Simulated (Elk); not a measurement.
**W: single point with PBE**

The system is W.

```
W
1.0
     0.00000    2.03000    2.03000
     2.03000    0.00000    2.03000
     2.03000    2.03000    0.00000
W
1
Direct
  0.00000 0.00000 0.00000
```

This isn't the form of W at room conditions, which is bcc.

| Item | Value |
| --- | --- |
| Program | Elk 11.2.3 (patched build) |
| Task | single point |
| Functional | PBE |
| Potentials or basis | APW+lo |
| rgkmax | 8 |
| k mesh | 11 × 11 × 11 |
| Occupations | fermi-dirac, width 0.05 eV |
| Spin | no spin polarisation |

The band gap on the k mesh is none (metal or under the smearing width) and the density of states at the Fermi level is 1.02 states/eV per cell.

Levels at points of the mesh, in eV from the Fermi level:
| k point | band 12 | band 13 | band 14 | band 15 | band 16 | band 17 |
| --- | --- | --- | --- | --- | --- | --- |
| (0.00, 0.00, 0.00) | -8.90 | -0.55 | -0.55 | -0.55 | 2.51 | 2.51 |

It took 7.9 s on 4 threads of Arm Neoverse V1, on a shared host, peak memory 0.08 GiB.

 Spin-orbit coupling is left out, which matters for the levels of W.
